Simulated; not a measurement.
A 6-atom cell of PbCl2 (P4_2/mnm) from a materials database, relaxed with r2SCAN+rVV10, was run in a plane-wave code under altered settings. All numbers are computed, without spin polarisation but where a row says otherwise.

```xyz
6
Lattice="6.7009 0.0000 0.0000 0.0000 6.7009 0.0000 0.0000 0.0000 4.4129" Properties=species:S:1:pos:R:3 pbc="T T T"
Pb    0.0000    0.0000    0.0000
Pb    3.3504    3.3504    2.2064
Cl    2.0276    2.0276    0.0000
Cl    4.6733    4.6733    0.0000
Cl    5.3780    1.3229    2.2064
Cl    1.3229    5.3780    2.2064
```

The base run's other keys:
```yaml
kpoints:
  mp_grid: { grid: [2, 2, 4] }
hamiltonian:
  xc: hse06
scf:
  occupations: { method: fixed }
  n_extra_bands: 5
```

It takes 12 iterations with 3895 plane waves at 420 eV and 9 k points, and leaves a mean stress of +1.00 GPa. The gap over this mesh is 3.898 eV. It ran on 4 threads of Arm Neoverse N1, on a shared host.

Outcomes, with energy and stress as changes against the base:
```csv
setting,outcome,ΔF (meV/atom),Δ mean stress (GPa),gap on the mesh (eV),iterations,wall time
"PBE hybrid, exx coeff 0.4, omega 0.3 1/Å",converged,–,-0.3,4.111,14,53 s
scf.exx.max_outer_iter: 2,converged,0.0,0.0,3.898,16,45 s
scf.convergence.dr2_threshold: 1e-12,converged,0.0,0.0,3.898,15,47 s
```
A dash marks a value that wasn't obtained or can't be compared. Stress is positive in compression. The base took 44 s. The base's mesh is coarse for a hybrid, so its own values aren't converged.

- PBE hybrid, exx coeff 0.4, omega 0.3 1/Å. That is 40 % exact exchange, screened with ω = 0.3 1/Å, against HSE06's 25 % screened at 0.208 1/Å. The mean stress moves by -0.3 GPa and the gap on the mesh by +0.213 eV (to 4.111). Totals of different functionals aren't comparable.

Within 1 meV an atom, 0.1 GPa and 0.005 eV of the base stay: scf.exx.max_outer_iter: 2; scf.convergence.dr2_threshold: 1e-12.

Spin-orbit coupling is left out; in compounds of Pb, Bi, Tl or Hg it can lower a gap by up to about 1 eV, split its edges or invert the bands.

The program warns that its thresholds are loose for a hybrid's stress.

The meshes of the hybrids are coarse, so their gaps aren't converged to the digits shown.
